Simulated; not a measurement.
## YbI2: the effect of functional

The system is YbI2.

```
CELL_PARAMETERS angstrom
4.40392 0.00000 0.00000
-2.20196 3.81391 0.00000
0.00000 0.00000 7.53991
ATOMIC_POSITIONS crystal
Yb 0.00000 0.00000 0.00000
I 0.66667 0.33333 0.23088
I 0.33333 0.66667 0.76912
```

The cell comes from a database or a generator and needn't be the stable form of this composition.

The cell isn't the ideal one: volume scaled by 0.94.

Alike in all runs:

| Quantity | Value |
| --- | --- |
| Program | unnamed code |
| Task | single point |
| Potentials or basis | built-in PAW |
| k mesh | 7 × 7 × 4 |
| Occupations | fermi-dirac, width 0.05 eV |
| Spin | collinear spin, ferromagnetic start |
| Starting moments | [1.0, 0.0, 0.0] μB |

```tsv
functional	cutoff	gap on the mesh (eV)	pressure (GPa)	largest force (eV/Å)
r2SCAN	500 eV (not typed: the program's choice for these potentials)	1.00	1.1	0.30
LDA	420 eV (not typed: the program's choice for these potentials)	0.82	-1.2	0.06
PBEsol	420 eV (not typed: the program's choice for these potentials)	?	?	?
```

Problem. What does the run with functional PBEsol give?

Solution. gap on the mesh 0.81 eV; pressure 0.0 GPa; largest force 0.10 eV/Å.

Caveats: odd divisions of the mesh miss points on the zone boundary, where band edges often lie, so the gap on the mesh can be too wide; spin-orbit coupling is left out, which moves the levels of the heavy elements; without U or exact exchange the f levels are misplaced, which can shift volumes; the PAW data sets come from PBE, with cores solved anew for the run's functional, which leaves a small shift of forces and pressure; the starting moments weren't kept; the magnetic or orbital state may not be the lowest (some runs); this functional lacks dispersion, which binds the layers, so the pressure and a relaxed spacing across them are unreliable (some runs).

A k mesh can miss the band edges.

Runs at the PBE level aren't shown here.

Wall-clock times with 3 atoms in the input: PBEsol single point, 14 s; LDA single point, 15 s; r2SCAN single point, 40 s. They ran on 2 threads of Intel Xeon at 2.7 GHz. Launch command: `dft run input.yaml --threads 2 --pin off --max-ram 5632MiB --backend cpu --events-out ev --progress --plain --runs-dir out`. The times give a sense of scale, and aren't a controlled comparison. The hosts were shared with other jobs. The program was a development build.
